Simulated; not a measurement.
# What a change of settings does to a run on EuSe

The cell is COD entry 1537358, as deposited and not checked against the literature; nothing was relaxed. It is an old determination, and later ones may differ.

First run: DFT, PBE, all-electron PAW with datasets made for the crystal, scalar-relativistic.

Command: `dft run input.yaml --threads 1 --pin off --max-ram 3072MiB --backend cpu --events-out ev --progress --plain --runs-dir out` The run took 54 s on 1 thread of Arm Neoverse V1 (shared host).

```yaml
crystal:
  lattice:
    - [0.0, 3.089, 3.089]
    - [3.089, 0.0, 3.089]
    - [3.089, 3.089, 0.0]
  atoms:
    - { symbol: Eu, position: [0.0, 0.0, 0.0], spin: 7.0 }
    - { symbol: Se, position: [0.5, 0.5, 0.5] }
magnetization:
  spin_polarized: true
kpoints:
  mp_grid: { grid: [12, 12, 12] }
  band_path:
    path:
      - [0.0, 0.0, 0.0]
      - [0.5, 0.0, 0.5]
      - [0.625, 0.25, 0.625]
      - [0.375, 0.375, 0.75]
      - [0.0, 0.0, 0.0]
      - [0.5, 0.5, 0.5]
      - [0.5, 0.25, 0.75]
      - [0.5, 0.0, 0.5]
    npoints: 8
scf:
  occupations: { method: fermi_dirac, width: 0.08 }
hamiltonian:
  xc: pbe
  pseudopotentials: { kind: all_electron, datasets: crystal }
output:
  forces: true
  stress: true
  eigenvalues: true
  efg: { contact_densities: true }
```

Result: converged; pressure -1.33 GPa; moment 6.98 μB; 11 SCF iterations.

Semilocal functionals without a Hubbard term describe localised f shells poorly; where the shell is localised, the real material differs.

Spin–orbit coupling is left out, though it moves levels of the heavy atoms by tenths of an eV or more.

The input is then changed:

```diff
@@ -10,5 +10,5 @@
   spin_polarized: true
 kpoints:
-  mp_grid: { grid: [12, 12, 12] }
+  mp_grid: { grid: [12, 12, 12], shift: [0.5, 0.5, 0.5] }
   band_path:
     path:
@@ -23,5 +23,5 @@
     npoints: 8
 scf:
-  occupations: { method: fermi_dirac, width: 0.08 }
+  occupations: { method: gaussian, width: 0.1 }
 hamiltonian:
   xc: pbe
```

Task: What does the second run give?

Result: It converged; energy at zero smearing -1.1 meV/atom from the first run; pressure -1.29 GPa; moment 7.00 μB; 10 SCF iterations.
